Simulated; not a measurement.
A relaxation computed with an electronic-structure code, from input to last step.

```yaml
crystal:
  lattice:
    - [3.8696640406, 0.0, 0.0]
    - [0.0, 3.8696640406, 0.0]
    - [0.0, 0.0, 7.5380395215]
  atoms:
    - { symbol: Bi, position: [0.0, 0.5, 0.1672011826] }
    - { symbol: Bi, position: [0.5, 0.0, 0.8327988174] }
    - { symbol: Cl, position: [0.0, 0.5, 0.6543296055] }
    - { symbol: Cl, position: [0.5, 0.0, 0.3456703945] }
    - { symbol: O, position: [0.0, 0.0, 0.0] }
    - { symbol: O, position: [0.5, 0.5, 0.0] }
basis:
  ecutwfc: 420
kpoints:
  mp_grid: { grid: [6, 6, 4] }
hamiltonian:
  xc: pbe
scf:
  occupations: { method: gaussian, width: 0.02 }
output:
  forces: true
  stress: true
  eigenvalues: true
relax:
  adjacent_minimum: "off"
  f_tol: 0.01
  max_steps: 30
  cell: { stress_tol: 0.1, fix: [volume] }
```

```bash
dft run input.yaml --threads 1 --pin off --max-ram 2560MiB --backend cpu --events-out ev --progress --plain --runs-dir out
```

Computed with DFT PBE, scalar-relativistic, plane waves, PAW.

The volume is held at 0.91 times that of the relaxed cell.

Of 6 frames 5 are shown, positions in Å and forces in eV/Å; the SCF threshold varies from step to step. Steps run on the plane waves of an earlier cell, with a Pulay correction in the pressure. The basis is chosen afresh for the last frame, the zero of the energies, and at times for earlier ones too; energy and pressure step there, also at an unchanged geometry.

```xyz
6
Lattice="3.8697 0.0000 0.0000 0.0000 3.8697 0.0000 0.0000 0.0000 7.5380" Properties=species:S:1:pos:R:3:forces:R:3 pbc="T T T" step=1 free_energy_over_end_meV_per_atom=4.14 pressure_GPa=4.21
Bi    0.0000    1.9348    1.2604    0.0000    0.0000    0.3923
Bi    1.9348    0.0000    6.2777    0.0000    0.0000   -0.3923
Cl    0.0000    1.9348    4.9324    0.0000    0.0000   -0.1058
Cl    1.9348    0.0000    2.6057    0.0000    0.0000    0.1058
O     0.0000    0.0000    0.0000    0.0000    0.0000    0.0000
O     1.9348    1.9348    0.0000    0.0000    0.0000    0.0000
6
Lattice="3.8886 0.0000 0.0000 0.0000 3.8886 0.0000 0.0000 0.0000 7.4648" Properties=species:S:1:pos:R:3:forces:R:3 pbc="T T T" step=2 free_energy_over_end_meV_per_atom=1.41 pressure_GPa=2.01
Bi    0.0000    1.9443    1.2951    0.0000    0.0000   -0.3205
Bi    1.9443    0.0000    6.1697    0.0000    0.0000    0.3205
Cl    0.0000    1.9443    4.8374    0.0000    0.0000   -0.0292
Cl    1.9443    0.0000    2.6274    0.0000    0.0000    0.0292
O     0.0000    0.0000    0.0000    0.0000    0.0000    0.0000
O     1.9443    1.9443    0.0000    0.0000    0.0000    0.0000
6
Lattice="3.9088 0.0000 0.0000 0.0000 3.9088 0.0000 0.0000 0.0000 7.3877" Properties=species:S:1:pos:R:3:forces:R:3 pbc="T T T" step=3 free_energy_over_end_meV_per_atom=0.24 pressure_GPa=2.08
Bi    0.0000    1.9544    1.2689    0.0000    0.0000    0.0517
Bi    1.9544    0.0000    6.1188    0.0000    0.0000   -0.0517
Cl    0.0000    1.9544    4.7696    0.0000    0.0000    0.0613
Cl    1.9544    0.0000    2.6181    0.0000    0.0000   -0.0613
O     0.0000    0.0000    0.0000    0.0000    0.0000    0.0000
O     1.9544    1.9544    0.0000    0.0000    0.0000    0.0000
6
Lattice="3.9081 0.0000 0.0000 0.0000 3.9081 0.0000 0.0000 0.0000 7.3905" Properties=species:S:1:pos:R:3:forces:R:3 pbc="T T T" step=4 free_energy_over_end_meV_per_atom=0.10 pressure_GPa=2.21
Bi    0.0000    1.9540    1.2698    0.0000    0.0000    0.0020
Bi    1.9540    0.0000    6.1207    0.0000    0.0000   -0.0020
Cl    0.0000    1.9540    4.7888    0.0000    0.0000   -0.0160
Cl    1.9540    0.0000    2.6017    0.0000    0.0000    0.0160
O     0.0000    0.0000    0.0000    0.0000    0.0000    0.0000
O     1.9540    1.9540    0.0000    0.0000    0.0000    0.0000
6
Lattice="3.9069 0.0000 0.0000 0.0000 3.9069 0.0000 0.0000 0.0000 7.3949" Properties=species:S:1:pos:R:3:forces:R:3 pbc="T T T" step=6 free_energy_over_end_meV_per_atom=0.00 pressure_GPa=2.18
Bi    0.0000    1.9535    1.2708    0.0000    0.0000    0.0002
Bi    1.9535    0.0000    6.1241    0.0000    0.0000   -0.0002
Cl    0.0000    1.9535    4.7882    0.0000    0.0000   -0.0002
Cl    1.9535    0.0000    2.6067    0.0000    0.0000    0.0002
O     0.0000    0.0000    0.0000    0.0000    0.0000    0.0000
O     1.9535    1.9535    0.0000    0.0000    0.0000    0.0000
```

Time: 85 s on 1 thread of Arm Neoverse N1 (shared host), peak memory 0.47 GiB.

Spin–orbit coupling is left out, which can shift energies with elements as heavy as these.